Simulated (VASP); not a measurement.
# AlGaAs2 (R3m) in VASP: single point with PBEsol

Aim: the single point of AlGaAs2 with PBEsol.

Program: VASP 6.6.1. These are calculated values, not measurements. Logs are shortened: lines on timing, memory, paths and dates and some standing lists are left out, and cuts for length are marked.

**1. The cell of the first run**

Symmetry: R3m, No. 160, trigonal system. Conventional cell: a = 4.011 Å, b = 4.011 Å, c = 19.638 Å, α = 90.00°, β = 90.00°, γ = 120.00°. Al (site symmetry 3m) has 4 As at 2.45 to 2.46 Å as nearest neighbours. Ga (site symmetry 3m) is surrounded by 4 As at 2.46 Å. Around As (site symmetry 3m) lie 1 Al at 2.46 Å and 3 Ga at 2.46 Å. As (site symmetry 3m) is surrounded by 3 Al at 2.45 Å and 1 Ga at 2.46 Å.

The cell comes from a database or a generator and needn't be the stable form of this composition.

**2. Single point, PBEsol (the relaxed cell repeated 4 times, on the trajectory's mesh)**

Input file INCAR:

```
PREC     = Accurate       # precision mode
ENCUT    = 520            # plane-wave cutoff, eV
EDIFF    = 1E-6           # SCF threshold, eV
ISMEAR   = 0              # smearing method
SIGMA    = 0.1            # smearing width, eV
LREAL    = Auto         
LASPH    = T              # aspherical terms in the spheres
NELM     = 100            # most SCF steps
ALGO     = Fast           # electronic algorithm
ISIF     = 2              # what is computed and relaxed
LWAVE    = F              # write WAVECAR
LCHARG   = F              # write CHGCAR
GGA      = PS             # functional
NBANDS   = 66             # bands
ISYM     = 0
```

Input file KPOINTS:

```
Automatic mesh
0
Gamma
  3 3 3
```

Input file POSCAR:

```
AlGaAs2
1.0
    4.0113228670      2.3159383371     -6.5458783057
    0.0000000000     -4.6318766741     -6.5458783057
   -4.0113228670      2.3159383371     -6.5458783057
Al Ga As
4 4 8
Direct
    0.0002411200      0.5002411200      0.5002411200
    0.5002411200      0.5002411200      0.0002411200
    0.5002411200      0.0002411200      0.5002411200
    0.0002411200      0.0002411200      0.0002411200
    0.4998710500      0.9998710500      0.9998710500
    0.9998710500      0.9998710500      0.4998710500
    0.9998710500      0.4998710500      0.9998710500
    0.4998710500      0.4998710500      0.4998710500
    0.8751557600      0.3751557600      0.3751557600
    0.3751557600      0.3751557600      0.8751557600
    0.3751557600      0.8751557600      0.3751557600
    0.8751557600      0.8751557600      0.8751557600
    0.3747310700      0.8747310700      0.8747310700
    0.8747310700      0.8747310700      0.3747310700
    0.8747310700      0.3747310700      0.8747310700
    0.3747310700      0.3747310700      0.3747310700
```

Potentials or basis: VASP PAW PBE potentials, release 64 (Al, Ga_d, As).

Launch:

```bash
cat potpaw_PBE.64/Al/POTCAR potpaw_PBE.64/Ga_d/POTCAR potpaw_PBE.64/As/POTCAR > POTCAR
mpirun -np 1 vasp_std > vasp.out
```

OUTCAR:

```text
PREC = Accurate
   ENCUT = 520
   EDIFF = 1E-6
   ISMEAR = 0
   LREAL = Auto
   LASPH = T
   NELM = 100
   ISIF = 2
   GGA = PS
   ISYM = 0

 ion  position               nearest neighbor table
   1  0.000  0.500  0.500-  14 2.45  15 2.45  16 2.45   9 2.46
   2  0.500  0.500  0.000-  13 2.45  15 2.45  16 2.45  10 2.46
   3  0.500  0.000  0.500-  16 2.45  14 2.45  13 2.45  11 2.46
   4  0.000  0.000  0.000-  15 2.45  14 2.45  13 2.45  12 2.46
   5  0.500  1.000  1.000-  13 2.46  10 2.46  12 2.46  11 2.46
   6  1.000  1.000  0.500-  14 2.46   9 2.46  12 2.46  11 2.46
[... 8 lines left out ...]
  15  0.875  0.375  0.875-   4 2.45   2 2.45   1 2.45   7 2.46
  16  0.375  0.375  0.375-   3 2.45   2 2.45   1 2.45   8 2.46

IMPORTANT INFORMATION: All symmetrisations will be switched off!
NOSYMM: (Re-)initialisation of all symmetry stuff for point group C_1.

----------------------------------------------------------------------------------------

                                     Primitive cell

  volume of cell :     364.8663

  direct lattice vectors                    reciprocal lattice vectors
     4.011322867  2.315938337 -6.545878306     0.124647159  0.071965071 -0.050922629
     0.000000000 -4.631876674 -6.545878306     0.000000000 -0.143930142 -0.050922629
    -4.011322867  2.315938337 -6.545878306    -0.124647159  0.071965071 -0.050922629

  length of vectors
     8.018902937  8.018902937  8.018902937     0.152672852  0.152672852  0.152672852

  position of ions in fractional coordinates (direct lattice)
     0.000241120  0.500241120  0.500241120
     0.500241120  0.500241120  0.000241120
     0.500241120  0.000241120  0.500241120
     0.000241120  0.000241120  0.000241120
     0.499871050  0.999871050  0.999871050
     0.999871050  0.999871050  0.499871050
[... 8 lines left out ...]
     0.874731070  0.374731070  0.874731070
     0.374731070  0.374731070  0.374731070

  ion indices of the primitive-cell ions
   primitive index   ion index
                 1           1
                 2           2
                 3           3
                 4           4
                 5           5
                 6           6
[... 8 lines left out ...]
                15          15
                16          16

----------------------------------------------------------------------------------------

 KPOINTS: Automatic mesh

Automatic generation of k-mesh.
 Grid dimensions read from file:
 generate k-points for:    3    3    3

[... 57 lines left out ...]
   NFREE  =      0    steps in history (QN), initial steepest desc. (CG)
   ISIF   =      2    stress and relaxation
   ISYM   =      0    0-nonsym 1-usesym 2-fastsym
   POTIM  = 0.5000    time-step for ionic-motion
   TEBEG  =    0.0;   TEEND  =   0.0 temperature during run
   PSTRESS=    0.0 pullay stress
   NELECT =     104.0000    total number of electrons
   NUPDOWN=      -1.0000    fix difference up-down
   EMIN   =  10.00;   EMAX   =-10.00  energy-range for DOS
   EFERMI =   0.00;   METHOD = LEGACY
   ISMEAR =     0;   SIGMA  =   0.10  broadening in eV -4-tet -1-fermi 0-gaus
   EFERMI_NEDOS =   21; number of points for ismear=-14 and -15
   IALGO  =     68    algorithm
   IMIX   =      4    mixing-type and parameters
     AMIX     =   0.40;   BMIX     =  1.00
     AMIX_MAG =   1.60;   BMIX_MAG =  1.00
  volume/ion in A,a.u.               =      22.80       153.89
  Fermi-wavevector in a.u.,A,eV,Ry     =   1.077394  2.035980 15.793351  1.160779
  Thomas-Fermi vector in A             =   2.213305
   LORBIT       =      0    0 simple, 1 ext, 2 COOP (PROOUT), +10 PAW based schemes
   GGA     = PS    functional components
   LHFCALC =     F    Hartree Fock is set to
   AEXX    =    0.0000 exact exchange contribution
   IVDW    =     0    specifies the selected vdW correction
   LEPSILON=     F    determine dielectric tensor
   LRPA    =     F    only Hartree local field effects (RPA)
 non-spin polarized calculation
 RMM-DIIS sequential band-by-band and
 Gauss-broadening in eV      SIGMA  =   0.10
  energy-cutoff  :      520.00
  volume of cell :      364.87
 maximum number of plane-waves:      9853
   NGX = 29   NGY = 29   NGZ = 29

 number of electron     103.9999955 magnetization

 Free energy of the ion-electron system (eV)
  ---------------------------------------------------
  ext. energy  EPLUGINS =         0.00000000
  ---------------------------------------------------
  free energy    TOTEN  =       -76.43456958 eV

  energy without entropy =      -76.43456958  energy(sigma->0) =      -76.43456958

 E-fermi :   4.1614     XC(G=0):  -9.4495

 val. band max:        3.7489287166   @ k =   0.0000   0.0000   0.0000
 cond. band min:       4.5625748152   @ k =   0.0000   0.0000   0.0000
 fundamental gap:      0.8136460987
 Fermi energy:         4.1614149068

 k-point     1 :       0.0000    0.0000    0.0000
  band No.  band energies     occupation
      1     -10.8946      2.00000
      2     -10.8946      2.00000
      3     -10.8946      2.00000
      4     -10.8663      2.00000
      5     -10.8196      2.00000
      6     -10.8196      2.00000
[... 927 lines left out ...]
     63       7.8612      0.00000
     64       7.8679      0.00000
 [bands above 64 left out]

------------------------ aborting loop because EDIFF is reached ----------------------------------------

  FORCE on cell =-STRESS in cart. coord.  units (eV):
  Direction    XX          YY          ZZ          XY          YZ          ZX
  --------------------------------------------------------------------------------------
  -------------------------------------------------------------------------------------
  Total        0.3170982      0.3170500      0.3952134     -0.0000870      0.0000096     -0.0000293
  in kB        1.3924210      1.3922095      1.7354354     -0.0003819      0.0000421     -0.0001289
  external PRESSURE =       1.5066886 kB  Pullay stress =       0.0000000 kB

 VOLUME and BASIS-vectors are now :
 -----------------------------------------------------------------------------
  energy-cutoff  :      520.00
  volume of cell :      364.87
      direct lattice vectors                 reciprocal lattice vectors
     4.011322867  2.315938337 -6.545878306     0.124647159  0.071965071 -0.050922629
     0.000000000 -4.631876674 -6.545878306     0.000000000 -0.143930142 -0.050922629
    -4.011322867  2.315938337 -6.545878306    -0.124647159  0.071965071 -0.050922629

 POSITION                                       TOTAL-FORCE (eV/Angst)
 -----------------------------------------------------------------------------------
     -2.00566     -1.15797     -6.55061         0.000003      0.000014     -0.009713
      2.00566     -1.15797     -6.55061         0.000004      0.000007     -0.009726
      0.00000      2.31594     -6.55061        -0.000003      0.000005     -0.009730
      0.00000      0.00000     -0.00474         0.000006      0.000004     -0.009722
     -2.00566     -1.15797    -16.36216         0.000013      0.000025      0.007496
      2.00566     -1.15797    -16.36216        -0.000026      0.000005      0.007506
[... 8 lines left out ...]
      0.00000      2.31594    -13.90471         0.000004     -0.000002     -0.034737
      0.00000      0.00000     -7.35883        -0.000012      0.000004     -0.034720
 -----------------------------------------------------------------------------------
    total drift:                               -0.000034     -0.000094     -0.011932

  FREE ENERGIE OF THE ION-ELECTRON SYSTEM (eV)
  ---------------------------------------------------
  free  energy   TOTEN  =       -76.4345695844 eV

  energy  without entropy=      -76.4345695840  energy(sigma->0) =      -76.43456958
```

OSZICAR:

```text
N       E                     dE             d eps       ncg     rms          rms(c)
DAV:   1     0.882821676104E+03    0.88282E+03   -0.42088E+04  1930   0.178E+03
DAV:   2     0.846069129843E+02   -0.79821E+03   -0.76581E+03  2072   0.495E+02
[... 11 lines left out ...]
RMM:  14    -0.764345693960E+02   -0.72073E-05   -0.64774E-05  2870   0.292E-02    0.259E-02
RMM:  15    -0.764345707367E+02   -0.13407E-05   -0.19025E-05  2560   0.175E-02    0.363E-02
RMM:  16    -0.764345789678E+02   -0.82311E-05   -0.18870E-05  2354   0.206E-02    0.588E-02
RMM:  17    -0.764345743804E+02    0.45873E-05   -0.42516E-06  1812   0.115E-02    0.445E-02
RMM:  18    -0.764345704672E+02    0.39133E-05   -0.77793E-06  2123   0.145E-02    0.263E-02
RMM:  19    -0.764345693220E+02    0.11452E-05   -0.13587E-05  2183   0.211E-02    0.371E-03
RMM:  20    -0.764345695844E+02   -0.26244E-06   -0.18960E-06  1514   0.848E-03
   1 F= -.76434570E+02 E0= -.76434570E+02  d E =-.396538E-09
```

Run time: 14 min. Hardware: 1 thread of Intel Xeon Platinum 8488C (Sapphire Rapids), shared host; peak memory 0.6 GiB.

What came out:

```
Free energy            : -76.4346 eV
Pressure               : 0.2 GPa
Largest force          : 0.037 eV/Å
Band gap on the k mesh : 0.81 eV
```

Forces in eV/Å, atoms in the order of the input:
```
Al   0.000  0.000 -0.010
Al   0.000  0.000 -0.010
Al   0.000  0.000 -0.010
Al   0.000  0.000 -0.010
Ga   0.000  0.000  0.007
Ga   0.000  0.000  0.008
Ga   0.000  0.000  0.007
Ga   0.000  0.000  0.007
As   0.000  0.000  0.037
As   0.000  0.000  0.037
As   0.000  0.000  0.037
As   0.000  0.000  0.037
As   0.000  0.000 -0.035
As   0.000  0.000 -0.035
As   0.000  0.000 -0.035
As   0.000  0.000 -0.035
```

Levels at points of the mesh, in eV from the valence-band top:
```csv
k point,band 50,band 51,band 52,band 53,band 54,band 55
"(0.00, 0.00, 0.00)",-0.02,0.00,0.00,0.81,1.20,1.20
```

Caveat: the PAW data sets were made with another functional, which shifts forces and pressure a little.
